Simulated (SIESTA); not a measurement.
NdN under changes of volume

One of the cells (17.233 Å³/atom); the others are scaled copies at fixed shape and fractional positions:

```
CELL_PARAMETERS angstrom
0.00000 2.58299 2.58299
2.58299 0.00000 2.58299
2.58299 2.58299 0.00000
ATOMIC_POSITIONS crystal
Nd 0.50000 0.50000 0.50000
N 0.00000 0.00000 0.00000
```

- Program: SIESTA 5.4.2
- Functional: PBE
- Potentials or basis: PseudoDojo 0.4 standard with PseudoDojo 3+ lanthanides (4f in the core) (PBE files)
- Basis: DZP (energy shift 0.002 Ry; radii capped at 9.5 bohr)
- Grid cutoff: 800 Ry
- Energy shift: 0.002 Ry
- k mesh: 9 × 9 × 9
- Occupations: fermi-dirac, width 0.05 eV
- Spin: collinear spin, ferromagnetic start
- Starting moments: [3.0, 0.0] μB

```tsv
volume (Å³/atom)	energy over the lowest point (meV/atom)	pressure (GPa)
15.882	63.45	14.8
16.220	?	?
16.558	17.44	7.3
17.233	0.00	1.2
17.571	0.38	-1.4
17.909	5.92	-3.8
```

**Question.** What does the run at 16.220 Å³/atom give?

**Answer.** Energy over the lowest point 36.46 meV/atom; pressure 10.8 GPa.

Worked out: A Birch-Murnaghan fit of order 3 (a polynomial in V^(-2/3)) to the other rows has its minimum at 17.38 Å³/atom with B0 = V·E''(V) = 136 GPa and B' = 4.2. It gives 36.49 meV/atom at 16.220 Å³/atom, against the run's 36.46, and -dE/dV = 10.8 GPa, against 10.8.

Energies are extrapolated to zero smearing.

Caveats: the magnetic or orbital state may not be the lowest; semicore shells carry a single zeta, which can move pressures by several GPa and volumes by a few percent; the basis of atomic orbitals isn't converged, which shifts pressures, moduli and gaps.

Time and hardware: 6 timed runs behind this (PBE single point; inputs of 2 atoms) needed 2.3 to 3 min of wall time each (median 2.5 min), on one thread of Arm Neoverse V2. Launch command of the longest: `siesta < NdN.fdf > NdN.out 2>&1`. The hosts were shared with other jobs, which can slow a run.
